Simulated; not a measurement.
Input and command of a calculation (plane waves; scalar-relativistic PAW potentials unless the input names others):

```yaml
crystal:
  lattice:
    - [-3.2241849977, 3.2241849977, 2.5523722769]
    - [3.2241849977, -3.2241849977, 2.5523722769]
    - [3.2241849977, 3.2241849977, -2.5523722769]
  atoms:
    - { symbol: Hf, position: [0.8434527143, 0.6565472857, 0.5] }
    - { symbol: Hf, position: [0.3434527143, 0.8434527143, 0.1869054286] }
    - { symbol: Hf, position: [0.1565472857, 0.3434527143, 0.5] }
    - { symbol: Hf, position: [0.6565472857, 0.1565472857, 0.8130945714] }
    - { symbol: Si, position: [0.75, 0.75, 0.0] }
    - { symbol: Si, position: [0.25, 0.25, 0.0] }
basis:
  ecutwfc: 420
kpoints:
  mp_grid: { grid: [8, 8, 8] }
hamiltonian:
  xc: lda
scf:
  occupations: { method: gaussian, width: 0.15 }
  max_iter: 100
output:
  forces: true
  eigenvalues: true
  stress: true
total_charge: 0.5
```

```bash
dft run input.yaml --threads 2 --pin off --max-ram 5120MiB --backend cpu --events-out ev --progress --plain --runs-dir out
```

Abridged log:
```
Pseudopotentials: kind: paw
Pseudopotential: Hf, paw, valence charge 26, recommended cutoff 420 eV (normal)
Pseudopotential: Si, paw, valence charge 4, recommended cutoff 420 eV (normal)
Functional definition: SPW92
Crystal: 6 atoms, lattice volume = 106.131 Å³
Basis set: ecut = 420 eV, 2113 PW (Γ)
Bands: 67, of which v1, the nominal top of the filled ones, is band 56 counted from 1 (55 counted from 0)
Symmetry: 16 space group operations
Space group: I4/mcm (ITA 140), of the structure as read, at distance tolerance 4.7e-5 Å
k-points: 59 of 512
Initial density: superposition of atomic densities (neutral atoms scaled as one to the charged cell's electrons: chi_scale 0, normalization atom), corrected by the library's trained network
Initial wavefunctions: pseudopotential atomic-orbital guess
Functional: x = slater, c = lda
SCF iter   1: F=—  HF=-63139.284049 eV  |F-HF|=—  |Δ(HF+E_count)|=         —  Δρ=2.81e-2  dr2=9.09e-1  ethr=1.77e-3  ⟨swp⟩=5.5  Hψ=13043  notcnv=0
SCF iter   2: F=—  HF=-63139.015945 eV  |F-HF|=—  |Δ(HF+E_count)|=   2.68e-1  Δρ=1.25e-2  dr2=2.15e-1  ethr=8.15e-4  ⟨swp⟩=2.4  Hψ=7741  notcnv=0  defer=269
SCF iter   3: F=—  HF=-63138.925439 eV  |F-HF|=—  |Δ(HF+E_count)|=   9.05e-2  Δρ=5.97e-3  dr2=5.00e-2  ethr=1.93e-4  ⟨swp⟩=2.0  Hψ=6020  notcnv=0  defer=269
SCF iter   4: F=—  HF=-63138.903248 eV  |F-HF|=—  |Δ(HF+E_count)|=   2.22e-2  Δρ=2.31e-3  dr2=3.37e-3  ethr=4.48e-5  ⟨swp⟩=2.0  Hψ=6977  notcnv=0  defer=269
SCF iter   5: F=—  HF=-63138.906759 eV  |F-HF|=—  |Δ(HF+E_count)|=   3.51e-3  Δρ=4.40e-4  dr2=2.02e-4  ethr=3.02e-6  ⟨swp⟩=2.0  Hψ=6976  notcnv=0  defer=269
SCF iter   6: F=—  HF=-63138.906805 eV  |F-HF|=—  |Δ(HF+E_count)|=   4.57e-5  Δρ=1.21e-4  dr2=2.16e-5  ethr=1.81e-7  ⟨swp⟩=3.0  Hψ=7161  notcnv=0  defer=269
SCF iter   7: F=—  HF=-63138.906779 eV  |F-HF|=—  |Δ(HF+E_count)|=   2.55e-5  Δρ=1.63e-5  dr2=4.82e-7  ethr=1.93e-8  ⟨swp⟩=2.0  Hψ=7244  notcnv=0  defer=270
SCF iter   8: F=-63138.906779 eV  HF=-63138.906779 eV  |F-HF|=1.18e-8  |Δ(HF+E_count)|=   1.29e-7  Δρ=4.26e-6  dr2=1.77e-8  ethr=8.97e-11  ⟨swp⟩=10.9  Hψ=18746  notcnv=0
SCF 1 converged in 8 iterations: F = -63138.906779 eV  dr2 = 1.77e-8
SCF converged after 8 iterations
Free energy (F): -63138.906779 eV
Harris-Foulkes:  -63138.906779 eV  (|F-HF|=1.18e-8)
Internal energy: -63138.875381 eV  (E = F + TS)
E sigma→0 (E₀):  -63138.891080 eV
Entropy (-TS):   -0.031398 eV (-5.233 meV/atom)
Fermi energy:    18.756014 eV
--- Forces (eV/Å), atoms counted from 1 ---
  atom   1  Hf    -0.01010558     0.01010558     0.00000000
  atom   2  Hf     0.01010558     0.01010558     0.00000000
  atom   3  Hf     0.01010558    -0.01010558     0.00000000
  atom   4  Hf    -0.01010558    -0.01010558     0.00000000
  atom   5  Si     0.00000000     0.00000000     0.00000000
  atom   6  Si     0.00000000     0.00000000     0.00000000
--- Stress (GPa, compression-positive) ---
        5.738553       0.000000       0.000000
        0.000000       5.738553       0.000000
        0.000000       0.000000       5.140006
  P = ⅓ Tr σ = 5.5390 GPa (55.390 kbar)
```

**Question.** What should be changed?

**Answer.** The fault is a net charge on a solid that should be neutral, 0.5 electrons a cell too few, offset by a uniform background, so that energy and pressure hang on that convention (total_charge: not typed → 0.5, the first being the value of the sound run). Setting it back cures it. The run converged all the same, with a total energy on another zero, pressure 5.54 GPa (with the neutralising background of the charged cell), largest force 0.014 eV/Å, no gap on the mesh, so convergence alone doesn't show that an input is right. A reference run from the same start on usual settings converged with pressure -0.01 GPa, largest force 0.006 eV/Å, no gap on the mesh.

Time: 12 s on 2 threads of Arm Neoverse V2, on a shared host, peak memory 0.57 GiB.